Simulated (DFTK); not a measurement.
Mg2Ge in DFTK: convergence with cutoff

Crystal: Mg2Ge.

```
CELL_PARAMETERS angstrom
4.44897 0.00000 0.00000
2.22449 3.85293 0.00000
2.22449 1.28431 3.63257
ATOMIC_POSITIONS crystal
Ge 0.00000 0.00000 0.00000
Mg 0.75000 0.75000 0.75000
Mg 0.25000 0.25000 0.25000
```

The cell isn't the ideal one: cell squeezed.

| Quantity | Value |
| --- | --- |
| Program | DFTK 0.8.2 |
| Task | convergence study |
| Functional | PBE |
| Potentials or basis | dojo.nc.sr.pbe.v0_4_1.standard.upf (PBE) |
| Cutoff | 408 eV |
| k mesh | 3 × 3 × 3 |
| Occupations | fermi-dirac, width 0.1 eV |
| Spin | collinear spin, ferromagnetic start |
| Starting moments | [0.5, 0.0, 0.0] μB |

These are the settings of the first run; the series varies cutoff, with any setting tied to it.

Hardware: 1 thread of Intel(R) Xeon(R) Platinum 8488C (Sapphire Rapids), on a shared host.

| cutoff | energy less the tightest run, at zero smearing (meV/atom) | pressure (GPa) | gap on the mesh (eV) | SCF cycles |
| --- | --- | --- | --- | --- |
| 408.171 eV | 79941.43 | -1384.49 | 0.000 | 10 |
| 517.016 eV | 28805.03 | -776.80 | 0.805 | 10 |
| 625.862 eV | 8620.07 | -340.56 | 0.846 | 10 |
| 789.13 eV | 808.16 | -50.71 | 0.784 | 11 |
| 979.61 eV | 18.90 | 1.20 | 0.775 | 12 |
| 1142.88 eV | 0.69 | 3.44 | 0.775 | 11 |
| 1360.57 eV | 0.20 | 3.45 | 0.775 | 12 |
| 1659.89 eV | 0.00 | 3.45 | 0.775 | 11 |

Against the tightest run, the energy stays within 1 meV/atom from 1142.88 eV on; the pressure stays within 0.1 GPa from 1142.88 eV on; the gap on the mesh stays within 0.01 eV from 789.13 eV on. The tightest run that finished is the yardstick and may itself not be fully converged.

Caveat, for the tightest run too: the k mesh is coarse (spacing up to 0.58 Å⁻¹), so the values aren't converged; an odd mesh through Γ misses points on the zone boundary, where band edges often lie.

Time and hardware: 8 timed runs behind this took 9.7 to 76 s of wall time each (median 36 s), on one thread of Intel Xeon Platinum 8488C (Sapphire Rapids). Launch command: `julia --threads=1 run.jl`. The machines were shared, so the times are rough.
